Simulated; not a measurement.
Relaxing LiSi₁₆C₁₆

All numbers below come from an electronic-structure code, DFT PBE, scalar-relativistic, plane waves, PAW. (420 eV cutoff, 2×2×2 k-mesh, Gaussian smearing of 0.02 eV, collinear spin)

What was changed: Li interstitial, charge +0, atoms relaxed.

The starting moments weren't kept.

In a supercell of 33 atoms the defect feels its periodic images, and the cell reads as a metal on the mesh, so a level in the gap can't be told from a carrier in the bands.

Command:

```bash
dft run input.yaml --threads 4 --pin off --max-ram 8192MiB --backend cpu --events-out ev --progress --plain --runs-dir out
```

Input:

```yaml
crystal:
  lattice:
    - [3.0919365183, -5.3553911434, 0.0]
    - [-6.1838730365, 0.0, 0.0]
    - [0.0, 0.0, -10.1485845741]
  atoms:
    - { symbol: Si, position: [0.1666666667, 0.3333333333, 0.2502091466] }
    - { symbol: Si, position: [0.1666666667, 0.3333333333, 0.7502091466] }
    - { symbol: Si, position: [0.6666666667, 0.3333333333, 0.2502091466] }
    - { symbol: Si, position: [0.6666666667, 0.3333333333, 0.7502091466] }
    - { symbol: Si, position: [0.1666666667, 0.8333333333, 0.2502091466] }
    - { symbol: Si, position: [0.1666666667, 0.8333333333, 0.7502091466] }
    - { symbol: Si, position: [0.6666666667, 0.8333333333, 0.2502091466] }
    - { symbol: Si, position: [0.6666666667, 0.8333333333, 0.7502091466] }
    - { symbol: Si, position: [0.3333333333, 0.1666666667, 0.0002091466] }
    - { symbol: Si, position: [0.3333333333, 0.1666666667, 0.5002091466] }
    - { symbol: Si, position: [0.8333333333, 0.1666666667, 0.0002091466] }
    - { symbol: Si, position: [0.8333333333, 0.1666666667, 0.5002091466] }
    - { symbol: Si, position: [0.3333333333, 0.6666666667, 0.0002091466] }
    - { symbol: Si, position: [0.3333333333, 0.6666666667, 0.5002091466] }
    - { symbol: Si, position: [0.8333333333, 0.6666666667, 0.0002091466] }
    - { symbol: Si, position: [0.8333333333, 0.6666666667, 0.5002091466] }
    - { symbol: C, position: [0.1666666667, 0.3333333333, 0.0622908534] }
    - { symbol: C, position: [0.1666666667, 0.3333333333, 0.5622908534] }
    - { symbol: C, position: [0.6666666667, 0.3333333333, 0.0622908534] }
    - { symbol: C, position: [0.6666666667, 0.3333333333, 0.5622908534] }
    - { symbol: C, position: [0.1666666667, 0.8333333333, 0.0622908534] }
    - { symbol: C, position: [0.1666666667, 0.8333333333, 0.5622908534] }
    - { symbol: C, position: [0.6666666667, 0.8333333333, 0.0622908534] }
    - { symbol: C, position: [0.6666666667, 0.8333333333, 0.5622908534] }
    - { symbol: C, position: [0.3333333333, 0.1666666667, 0.3122908534] }
    - { symbol: C, position: [0.3333333333, 0.1666666667, 0.8122908534] }
    - { symbol: C, position: [0.8333333333, 0.1666666667, 0.3122908534] }
    - { symbol: C, position: [0.8333333333, 0.1666666667, 0.8122908534] }
    - { symbol: C, position: [0.3333333333, 0.6666666667, 0.3122908534] }
    - { symbol: C, position: [0.3333333333, 0.6666666667, 0.8122908534] }
    - { symbol: C, position: [0.8333333333, 0.6666666667, 0.3122908534] }
    - { symbol: C, position: [0.8333333333, 0.6666666667, 0.8122908534] }
    - { symbol: Li, position: [-0.0237492421, 0.0049668301, 0.9044209556], spin: 1.0 }
basis:
  ecutwfc: 420
  xc_grid: 2
kpoints:
  mp_grid: { grid: [2, 2, 2], shift: [0.0, 0.0, 0.0] }
hamiltonian:
  xc: pbe
scf:
  occupations: { method: gaussian, width: 0.02 }
output:
  forces: true
  stress: false
  eigenvalues: true
  populations: true
  write_density: true
  write_potential: true
  elf: true
  volumetric_format: npy
magnetization:
  spin_polarized: true
relax:
  adjacent_minimum: "off"
  f_tol: 0.02
  max_steps: 60
```

F is the free energy.

Steps:

| step | F − F(1) (eV) | largest force component (eV/Å) |
| --- | --- | --- |
| 1 | 0.0000 | 3.992 |
| 2 | -0.6613 | 1.901 |
| 3 | -0.8935 | 0.444 |
| 4 | -0.9395 | 0.324 |
| 5 | -0.9567 | 0.057 |
| 6 | -0.9572 | 0.036 |
| 7 | -0.9574 | 0.003 |

Relaxed structure:

```
CELL_PARAMETERS angstrom
3.09194 -5.35539 0.00000
-6.18387 0.00000 0.00000
0.00000 0.00000 -10.14858
ATOMIC_POSITIONS crystal
Si 0.16587 0.33334 0.25049
Si 0.17002 0.34158 0.74668
Si 0.66595 0.33349 0.25641
Si 0.66593 0.33347 0.75092
Si 0.16587 0.83355 0.25049
Si 0.17002 0.82946 0.74668
Si 0.66609 0.83355 0.25049
Si 0.65784 0.82943 0.74668
Si 0.34513 0.17308 0.00601
Si 0.33240 0.16671 0.50111
Si 0.82634 0.17304 0.00602
Si 0.83272 0.16671 0.50112
Si 0.33260 0.66681 0.99928
Si 0.33261 0.66682 0.49850
Si 0.82634 0.65432 0.00602
Si 0.83272 0.66704 0.50112
C 0.16541 0.33241 0.06113
C 0.16643 0.33444 0.56109
C 0.66595 0.33348 0.06938
C 0.66594 0.33348 0.56311
C 0.16541 0.83402 0.06113
C 0.16643 0.83301 0.56109
C 0.66699 0.83400 0.06114
C 0.66499 0.83301 0.56109
C 0.33179 0.16640 0.31304
C 0.33395 0.16748 0.81326
C 0.83302 0.16640 0.31304
C 0.83195 0.16748 0.81324
C 0.33261 0.66682 0.31065
C 0.33261 0.66681 0.81178
C 0.83302 0.66764 0.31304
C 0.83195 0.66549 0.81324
Li 0.99934 0.00018 0.88598
```

The run converged. Time: 100 s on 4 threads of AMD EPYC 7B13 (Zen 3), on a shared host, peak memory 1.4 GiB.